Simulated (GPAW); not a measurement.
# Zr2CN (R-3m) in GPAW: single point with PBEsol

Aim: the single point of Zr2CN with PBEsol.

All numbers are computed with GPAW 26.7.0; they aren't measurements. Logs are shortened: lines on timing, memory, paths and dates and some standing lists are left out, and cuts for length are marked. The log counts tension as positive stress, the text compression.

## (1) The crystal as given

Symmetry: R-3m, No. 166, trigonal system. Conventional cell: a = 3.290 Å, b = 3.290 Å, c = 16.118 Å, α = 90.00°, β = 90.00°, γ = 120.00°. Zr (site symmetry 3m) is surrounded by 3 C at 2.32 Å and 3 N at 2.34 Å. N (site symmetry -3m) has 6 Zr at 2.34 Å as nearest neighbours. C (site symmetry -3m) has 6 Zr at 2.32 Å as nearest neighbours.

The cell comes from a database or a generator and needn't be the stable form of this composition.

## (2) Single point, PBEsol

The input, run.py:

```python
from ase import Atoms
from ase.dft.bandgap import bandgap
from ase.io import write
from ase.units import GPa
from gpaw import GPAW, PW, setup_paths

setup_paths.insert(0, '.')

atoms = Atoms(['Zr', 'Zr', 'N', 'C'],
              cell=[[1.644982798, 0.9497312612, 5.3726182906],
                    [-1.644982798, 0.9497312612, 5.3726182906],
                    [0.0, -1.8994625224, 5.3726182906]],
              scaled_positions=[[0.25093274, 0.25093274, 0.25093274],
                                [0.74906726, 0.74906726, 0.74906726],
                                [0.5, 0.5, 0.5],
                                [0.0, 0.0, 0.0]],
              pbc=True)

calc = GPAW(mode=PW(600),
            xc='PBEsol',
            kpts={'size': (8, 8, 8), 'gamma': True},
            occupations={'name': 'fermi-dirac', 'width': 0.05},
            nbands=32,
            maxiter=120,
            txt='gpaw.txt')
atoms.calc = calc
energy = atoms.get_potential_energy()
forces = atoms.get_forces()
stress = atoms.get_stress()
calc.write('gs.gpw')
write('result.traj', atoms)
print(f'Energy: {energy:.6f} eV')
print('Forces (eV/A):')
print(forces.round(4))
print('Stress (GPa):', (stress / GPa).round(3))
print('Fermi level:', round(calc.get_fermi_level(), 4), 'eV')
print(f'Gap: {bandgap(calc)[0]:.4f} eV, direct: {bandgap(calc, direct=True)[0]:.4f} eV')
```

Potentials or basis: PAW data sets generated in the run's folder for this functional, pw.

The run is started by

```bash
$ gpaw-setup -f PBEsol C N Zr
$ OMP_NUM_THREADS=1 python run.py
```

gpaw.txt:

```text
__  _  _
 | _ |_)|_||  |
 |__||  | ||/\| - 26.7.0

Input parameters:
  mode=PW(ecut=600.0),
  kpts=MonkhorstPack(size=(8, 8, 8), gamma=True),
  maxiter=120,
  nbands=32,
  occupations=Occupations(name='fermi-dirac', width=0.05),
  xc=XC(name='PBEsol')

Diagonalizing LCAO Hamiltonian
Converting LCAO to pw mode

       Zr

       N

       Zr

       C

Atoms  # Å, Bohr magnetons
|   | symbol |        x |        y |         z |    initial magnetic moments |
|---|--------|----------|----------|-----------|-----------------------------|
| 0 |     Zr | 0.000000 | 0.000000 |  4.044497 | ( 0.0000,  0.0000,  0.0000) |
| 1 |     Zr | 0.000000 | 0.000000 | 12.073357 | ( 0.0000,  0.0000,  0.0000) |
| 2 |      N | 0.000000 | 0.000000 |  8.058927 | ( 0.0000,  0.0000,  0.0000) |
| 3 |      C | 0.000000 | 0.000000 |  0.000000 | ( 0.0000,  0.0000,  0.0000) |

Unit cell  # Å
| periodic |         x |         y |        z |  lengths |    angles |
|----------|-----------|-----------|----------|----------|-----------|
|      yes |  1.644983 |  0.949731 | 5.372618 | 5.698507 | 33.556584 |
|      yes | -1.644983 |  0.949731 | 5.372618 | 5.698507 | 33.556584 |
|      yes |  0.000000 | -1.899463 | 5.372618 | 5.698507 | 33.556584 |

Number of symmetries: 12
Symmetry operations  # r_c * U_cc + t_c -> r_c
|    | kind |            matrix            |
|----|------|------------------------------|
|  0 |  E   |  1, 0, 0,  0, 1, 0,  0, 0, 1 |
|  1 |  σ   |  1, 0, 0,  0, 0, 1,  0, 1, 0 |
|  2 |  σ   |  0, 1, 0,  1, 0, 0,  0, 0, 1 |
|  3 |  C3  |  0, 1, 0,  0, 0, 1,  1, 0, 0 |
|  4 |  C3  |  0, 0, 1,  1, 0, 0,  0, 1, 0 |
|  5 |  σ   |  0, 0, 1,  0, 1, 0,  1, 0, 0 |
|  6 |  C2  |  0, 0,-1,  0,-1, 0, -1, 0, 0 |
|  7 |  S6  |  0, 0,-1, -1, 0, 0,  0,-1, 0 |
|  8 |  S6  |  0,-1, 0,  0, 0,-1, -1, 0, 0 |
|  9 |  C2  |  0,-1, 0, -1, 0, 0,  0, 0,-1 |
| 10 |  C2  | -1, 0, 0,  0, 0,-1,  0,-1, 0 |
| 11 |  i   | -1, 0, 0,  0,-1, 0,  0, 0,-1 |

BZ-sampling:
  Number of BZ points: 512
  Number of IBZ points: 65

  Monkhorst-Pack size: [8, 8, 8]
  Monkhorst-Pack shift: [0.0625, 0.0625, 0.0625]

K-points  # in reciprocal-cell coordinates
|     |                                coordinates |     weight |
|-----|--------------------------------------------|------------|
|   0 | (  0.00000000,   0.00000000,   0.00000000) | 0.00195312 |
|   1 | (  0.12500000,   0.00000000,  -0.12500000) | 0.01171875 |
|   2 | (  0.12500000,   0.00000000,   0.00000000) | 0.01171875 |
|   3 | (  0.12500000,   0.12500000,  -0.12500000) | 0.01171875 |
|   4 | (  0.12500000,   0.12500000,   0.00000000) | 0.01171875 |
|   5 | (  0.12500000,   0.12500000,   0.12500000) | 0.00390625 |
|   6 | (  0.25000000,  -0.12500000,  -0.12500000) | 0.01171875 |
|   7 | (  0.25000000,   0.00000000,  -0.25000000) | 0.01171875 |
|   8 | (  0.25000000,   0.00000000,  -0.12500000) | 0.02343750 |
|   9 | (  0.25000000,   0.00000000,   0.00000000) | 0.01171875 |
| ... |                                            |            |
|  64 | (  0.50000000,   0.50000000,   0.50000000) | 0.00195312 |

Plane wave coefficients: 1713
Cutoff: 600.0 eV

Spin-components: 1 (collinear spins)
Bands:           32
Projectors:      22
Spin-degeneracy: 2
Datatype:        complex128

Parallelization:
  kpt:    1
  domain: 1
  band:   1

Density:
  Valence electrons: 33.0
  Components: 1
  Grid points: [35 35 35]
  Charge: 0.0  # |e|

Potential:
  Grid points: [35 35 35]

species:
  Zr:
    name:    Zirconium
    Z:       40.0
    valence: 12
    core:    28
    charge:  0.0  # [|e|]
    compensation charges:
      type: gauss
      rc: 0.40  # [Å]
      lmax: 2
    cutoffs:
      filter: 2.39  # [Å]
      core: 1.59  # [Å]
    projectors
    | kind |    occ | energy [eV] | rcut [Å] |
    |------|--------|-------------|----------|
    |   4s |  2.000 |     -54.429 |    1.323 |
    |   5s |  2.000 |      -4.463 |    1.323 |
    |   4p |  6.000 |     -32.434 |    1.334 |
    |   5p |  0.000 |      -1.454 |    1.334 |
    |   4d |  2.000 |      -3.613 |    1.244 |
    |    d |        |      23.598 |    1.244 |

    Using partial waves for Zr as LCAO basis

  N:
    name:    Nitrogen
    Z:       7.0
    valence: 5
    core:    2
    charge:  0.0  # [|e|]
    compensation charges:
      type: gauss
      rc: 0.18  # [Å]
      lmax: 2
    cutoffs:
      filter: 1.11  # [Å]
      core: 0.96  # [Å]
    projectors
    | kind |    occ | energy [eV] | rcut [Å] |
    |------|--------|-------------|----------|
    |   2s |  2.000 |     -18.455 |    0.603 |
    |   2p |  3.000 |      -7.035 |    0.529 |
    |    s |        |       8.756 |    0.603 |
    |    p |        |      20.177 |    0.529 |
    |    d |        |       0.000 |    0.577 |

    Using partial waves for N as LCAO basis

  C:
    name:    Carbon
    Z:       6.0
    valence: 4
    core:    2
    charge:  0.0  # [|e|]
    compensation charges:
      type: gauss
      rc: 0.20  # [Å]
      lmax: 2
    cutoffs:
      filter: 1.14  # [Å]
      core: 1.14  # [Å]
    projectors
    | kind |    occ | energy [eV] | rcut [Å] |
    |------|--------|-------------|----------|
    |   2s |  2.000 |     -13.648 |    0.635 |
    |   2p |  2.000 |      -5.232 |    0.635 |
    |    s |        |      13.563 |    0.635 |
    |    p |        |      21.979 |    0.635 |
    |    d |        |       0.000 |    0.635 |

    Using partial waves for C as LCAO basis

Reference energy: -198174.633816  # eV

eigensolver:
  PPCG
  Converge bands: occupied
  niter=2

density mixing:
  MSR1-Mixer
  Pratt-step length: 0.05
  Maximum mixing coefficient: 0.75
  Old densities: 10
  SVD Regularization: 0.005
  Good broyden scale: 1.0
  Trust region scale: 1.0
  Backstep threshold: 4.0
  History deletion threshold: 6.0
  Fourier metric: weight=20.0, sigma=0.015

occupation numbers:
  Fermi-Dirac:
    width: 0.0500  # eV

poisson solver:
  ecut: 4800.0  # eV

xc functional:
  name: PBEsol with 2 nearest neighbor stencil

convergence criteria:
- Maximum [total energy] change in last 3 cyles: 0.0005 eV / valence electron
- Maximum integral of absolute [dens]ity change: 0.0001 electrons / valence electron
- Maximum integral of absolute [eigenst]ate change: 4e-08 eV^2 / valence electron
maximum number of iterations: 120

SCF iterations
|iter     | |      energy | eigst |  dens |
|---------|-|-------------|-------|-------|
|iter:   1| |  -43.810677 | +0.20 |       |
|iter:   2| |  -42.597981 | -1.45 | -0.85 |
|iter:   3| |  -39.996891 | -0.84 | -0.91 |
|iter:   4| |  -39.990040 | -2.68 | -1.61 |
|iter:   5| |  -39.995661c| -3.13 | -1.82 |
|iter:   6| |  -39.994108c| -3.88 | -2.59 |
|iter:   7| |  -39.993662c| -4.74 | -2.94 |
|iter:   8| |  -39.993670c| -6.19 | -3.59 |
|iter:   9| |  -39.993671c| -7.66c| -4.12c|

Converged in 9 steps
Energy contributions relative to reference atoms: (reference = -198174.633816)

Energy contributions:
  Kinetic:          20.697527
  Coulomb:         -25.440362
  Zero:              0.663181
  External:          0.000000
  Xc:              -35.911495
  Entropy:          -0.005045
  Spinorbit:         0.000000
  ----------------------------
  Free energy:     -39.996193
  Extrapolated:    -39.993671

dipole moment: (0.000000, 0.000000, -32.036509)  # |e|*Ang

Fermi level: 11.618
Eigenvalues  # (at kpt = [0.000, 0.000, 0.000])
| band index |      eig [eV] | occ [0-2] |
|------------|---------------|-----------|
|          0 |       -37.329 |     2.000 |
|        ... |               |           |
|          8 |        -3.327 |     2.000 |
|          9 |         1.489 |     2.000 |
|         10 |         4.970 |     2.000 |
|         11 |         7.061 |     2.000 |
|         12 |         7.061 |     2.000 |
|         13 |        10.561 |     2.000 |
[... 8 lines left out ...]
|         22 |        15.243 |     0.000 |
|         23 |        15.731 |     0.000 |
|        ... |               |           |
|         31 |        25.170 |     0.000 |

No gap
No difference between direct/indirect transitions

Forces  # eV/Ang
|       x |        y |        z |
|---------|----------|----------|
| 0.00000 | -0.00000 | -0.08378 |  # Zr   0
| 0.00000 |  0.00000 |  0.08378 |  # Zr   1
| 0.00000 |  0.00000 | -0.00000 |  # N    2
| 0.00000 |  0.00000 |  0.00000 |  # C    3

Stress tensor  # eV/Ang^3
|         x |         y |         z |
|-----------|-----------|-----------|
|  0.062382 | -0.000000 | -0.000000 |
| -0.000000 |  0.062382 |  0.000000 |
| -0.000000 |  0.000000 |  0.059262 |

# Writing to gs.gpw (mode='')
```

Run time: 2.9 min. Hardware: 1 thread of Arm Neoverse V2, shared host; peak memory 0.32 GiB.

What came out:

```
Free energy            : -39.9962 eV
Pressure               : -9.8 GPa
Largest force          : 0.084 eV/Å
Band gap on the k mesh : none (metal or under the smearing width)
```

Forces in eV/Å, atoms in the order of the input:
```
Zr   0.000  0.000 -0.084
Zr   0.000  0.000  0.084
N    0.000  0.000  0.000
C    0.000  0.000  0.000
```

Caveat: the cutoff is short for stress and forces, so pressures can be off by a GPa or more; the program warned that so skewed a cell can give wrong results.
